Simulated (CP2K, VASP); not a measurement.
This is a calculation of TiZn3 for VASP 6.6.1. The cell comes from a database or a generator and needn't be the stable form of this composition.

INCAR

```
PREC = Accurate ; ENCUT = 500
EDIFF = 1E-6 ; ISMEAR = 0
SIGMA = 0.05 ; LREAL = False
LASPH = True ; NELM = 60
ALGO = Normal ; ISIF = 2
LWAVE = False ; LCHARG = True
LELF = True ; LVHAR = True
NBANDS = 28
```

The input KPOINTS:

```
regular mesh
0
Gamma
  7 7 7
```

Contents of POSCAR:

```
TiZn3
1.0
    3.8808332200      0.0000000000      0.0000000000
    0.0000000000      3.8808332200      0.0000000000
    0.0000000000      0.0000000000      3.8808332200
Zn Ti
3 1
Cartesian
    1.9404166100      0.0000000000      1.9404166100
    1.9404166100      1.9404166100      0.0000000000
    0.0000000000      1.9404166100      1.9404166100
    0.0000000000      0.0000000000      0.0000000000
```

Potentials or basis: VASP PAW LDA potentials, release 64 (Zn, Ti).

Run with:

```sh
$ cat potpaw_LDA.64/Zn/POTCAR potpaw_LDA.64/Ti/POTCAR > POTCAR
$ mpirun -np 1 vasp_std > vasp.out
```

What does the same run look like in CP2K 2026.2? Potentials or basis there: GTH_POTENTIALS Zn GTH-PADE-q12, Ti GTH-PADE-q12; TZVP-MOLOPT-PBE-GTH basis.

As run (cutoffs and basis follow the program's own potentials, and thresholds, step limits or extra output files can differ):

File tizn3_scf.inp:

```
&GLOBAL
  PROJECT tizn3_scf
  RUN_TYPE ENERGY_FORCE
  PRINT_LEVEL LOW
&END GLOBAL
&FORCE_EVAL
  METHOD QS
  STRESS_TENSOR ANALYTICAL
  &DFT
    BASIS_SET_FILE_NAME BASIS_MOLOPT_UZH
    POTENTIAL_FILE_NAME GTH_POTENTIALS
    &MGRID
      CUTOFF 450
      REL_CUTOFF 60
      NGRIDS 4
    &END MGRID
    &QS
      METHOD GPW
      EPS_DEFAULT 1.0E-10
    &END QS
    &KPOINTS
      SCHEME MONKHORST-PACK 7 7 7
      GAMMA_CENTERED T
      SYMMETRY T
      SYMMETRY_BACKEND SPGLIB
    &END KPOINTS
    &SCF
      SCF_GUESS ATOMIC
      EPS_SCF 1.0E-6
      MAX_SCF 100
      ADDED_MOS 17
      CHOLESKY OFF
      EPS_EIGVAL 1.0E-7
      &DIAGONALIZATION ON
        ALGORITHM STANDARD
      &END DIAGONALIZATION
      &MIXING ON
        METHOD BROYDEN_MIXING
        ALPHA 0.4
        BETA 1.5
        NBUFFER 8
      &END MIXING
      &SMEAR ON
        METHOD GAUSSIAN
        SIGMA [eV] 0.05
      &END SMEAR
    &END SCF
    &XC
      &XC_FUNCTIONAL
        &LDA_X
        &END LDA_X
        &LDA_C_PW
        &END LDA_C_PW
      &END XC_FUNCTIONAL
    &END XC
    &PRINT
      &KPOINTS ON
      &END KPOINTS
      &MULLIKEN ON
      &END MULLIKEN
      &MO ON
        ENERGIES T
        OCCUPATION_NUMBERS T
        &EACH
          QS_SCF 0
        &END EACH
        ADD_LAST NUMERIC
      &END MO
      &E_DENSITY_CUBE ON
        STRIDE 1
      &END E_DENSITY_CUBE
      &V_HARTREE_CUBE ON
        STRIDE 1
      &END V_HARTREE_CUBE
      &ELF_CUBE ON
        STRIDE 1
      &END ELF_CUBE
    &END PRINT
  &END DFT
  &SUBSYS
    &CELL
      ABC 3.8808332200 3.8808332200 3.8808332200
      ALPHA_BETA_GAMMA 90.0000000000 90.0000000000 90.0000000000
      PERIODIC XYZ
    &END CELL
    &COORD
      SCALED
      Zn  0.5000000000 0.0000000000 0.5000000000
      Zn  0.5000000000 0.5000000000 0.0000000000
      Zn  0.0000000000 0.5000000000 0.5000000000
      Ti  0.0000000000 0.0000000000 0.0000000000
    &END COORD
    &KIND Zn
      BASIS_SET TZVP-MOLOPT-PBE-GTH-q12
      POTENTIAL GTH-PADE-q12
    &END KIND
    &KIND Ti
      BASIS_SET TZVP-MOLOPT-PBE-GTH-q12
      POTENTIAL GTH-PADE-q12
    &END KIND
    &PRINT
      &ATOMIC_COORDINATES ON
      &END ATOMIC_COORDINATES
      &CELL ON
      &END CELL
    &END PRINT
  &END SUBSYS
  &PRINT
    &FORCES ON
    &END FORCES
    &STRESS_TENSOR ON
    &END STRESS_TENSOR
  &END PRINT
&END FORCE_EVAL
```

Potentials or basis: GTH_POTENTIALS Zn GTH-PADE-q12, Ti GTH-PADE-q12; TZVP-MOLOPT-PBE-GTH basis.

Command:

```sh
$ OMP_NUM_THREADS=1 cp2k.psmp -i tizn3_scf.inp -o tizn3_scf.out
```

Both were run:

|  | VASP | CP2K |
| --- | --- | --- |
| Pressure | -6.3 GPa | -5.9 GPa |

The potentials hold 40 and 48 valence electrons a cell.

The two programs' LDA may be different fits to the electron gas.

Pressure is positive in compression.

Wall times: LDA single point in CP2K, 2.4 min on one thread of Intel Xeon 6975P-C (Granite Rapids). The hosts were shared with other jobs, which can slow a run.
